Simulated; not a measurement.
# Ca2Sn — Sn-119 Mössbauer parameters

Cell: a computed structure from the Materials Project (it need not be an observed phase), taken as it stands.

```cif
data_Ca2Sn
_symmetry_space_group_name_H-M 'Pnma'
_symmetry_Int_Tables_number 62
_cell_length_a 7.9440
_cell_length_b 5.0668
_cell_length_c 9.5603
_cell_angle_alpha 90.000
_cell_angle_beta 90.000
_cell_angle_gamma 90.000
loop_
_atom_site_label
_atom_site_type_symbol
_atom_site_symmetry_multiplicity
_atom_site_Wyckoff_symbol
_atom_site_fract_x
_atom_site_fract_y
_atom_site_fract_z
Ca1 Ca 4 c 0.8435 0.7500 0.4296
Ca5 Ca 4 c 0.9773 0.7500 0.8171
Sn Sn 4 c 0.2495 0.7500 0.3907
```

One atom of each set is listed.

All values are calculated (DFT, r2SCAN, plane waves and PAW, scalar-relativistic, 500 eV cutoff, Γ-centred 4×7×4 k-points, Fermi–Dirac smearing 0.05 eV), not measured.

Isomer shifts (against SnO₂) follow from the electron density at the nucleus, δ = α(ρ − ρ₀), with α = 0.093 mm s⁻¹ a₀³ and ρ₀ = 183072.84 a₀⁻³ from a line fitted to 8 measured compounds at this level of theory (rms miss 0.14 mm/s). ΔE_Q = ½eQV_zz(1 + η²/3)^½ with Q = -0.132 b for the 23.9 keV state.

Problem. Where do the absorption lines lie?

Solution. Sn (4 atoms a cell): δ = 1.79, |ΔE_Q| = 0.20 mm/s, a doublet too narrow to resolve, seen as one line at 1.79 mm/s.

Without spin–orbit coupling (the program notes it for Sn) the gradients can shift by some per cent, and by up to a factor of two, as the program warns. With a gap of 0.3 eV under a smearing of 0.05 eV the band edges are partly filled, so small gradients can hang on the smearing and the k-mesh. With these PAW files V_zz is typically within 2 to 3 % of all-electron values, but misses above 10 % occur on Sn.

The run took 3.6 min of wall time (3.6 min of CPU time) and 1.8 GiB at its peak, on 1 thread of Arm Neoverse V1 (aarch64; 8 cores open to the job, memory cap 2.5 GiB, no GPU), a shared host with a load of 0.5 a core.
